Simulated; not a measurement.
SiGe (F-43m) from a database structure, relaxed with r2SCAN in a PAW code: it is cubic, F-43m (No. 216); conventional cell a = 5.545 Å, 21.31 Å³ an atom. Around Si lie 4 Ge at 2.40 Å; around Ge lie 4 Si at 2.40 Å. The primitive cell holds 2 atoms in 42.62 Å³. No magnetic order and no zero-point or thermal motion.

Computed values: Without spin-orbit coupling PBE's valence top is a threefold level at Γ and the gap is 0.570 eV; with it the level splits into four states above two, Δ₀ = 0.178 eV apart. HSE06+SOC (4×4×4) gives a least gap of 1.08 eV and a least direct gap of 2.56 eV. r2SCAN's ε∞ is 12.95.

**Question.** If the centre of gravity stays and the conduction band doesn't move, what gap follows with spin-orbit coupling?

**Answer.** The fourfold level rises by Δ₀/3 = 0.059 eV and the twofold one falls by 2Δ₀/3, so E_g ≈ 0.570 − 0.059 = 0.511 eV. The PBE+SOC run gives 0.506 eV, -0.005 eV from the estimate.

**Question.** At what wavelength does absorption set in by HSE06+SOC, excitons left aside?

**Answer.** λ = 1239.84 eV nm/E: 1148 nm for the least gap, where it needs phonons and is weak, and 484 nm for direct transitions. The direct edge lies in the visible range.

**Question.** What refractive index and reflectivity at normal incidence follow, below the gap and above the phonons?

**Answer.** n = √12.95 = 3.599; R = ((n − 1)/(n + 1))² = (2.599/4.599)² = 31.9 % a face.

Only the levels marked +SOC include spin-orbit coupling.

The meshes of the hybrids are coarse, so their gaps aren't converged to the digits shown.

Timing: 7 timed runs behind this (inputs of 2 atoms) needed 2.1 s to 2.4 min of wall time each (median 8.3 s), on 2 threads of Arm Neoverse N1. Among them: PBE band structure, 2.9 s; PBE relaxation, 6.1 s; r2SCAN relaxation, 12 s. Launch command: `dft run input.yaml --threads 2 --pin off --max-ram 2211MiB --backend cpu --events-out ev --progress --plain --runs-dir out`. Each time covers all that its run computed. The hosts were shared, so the times are rough. The program was a development build.
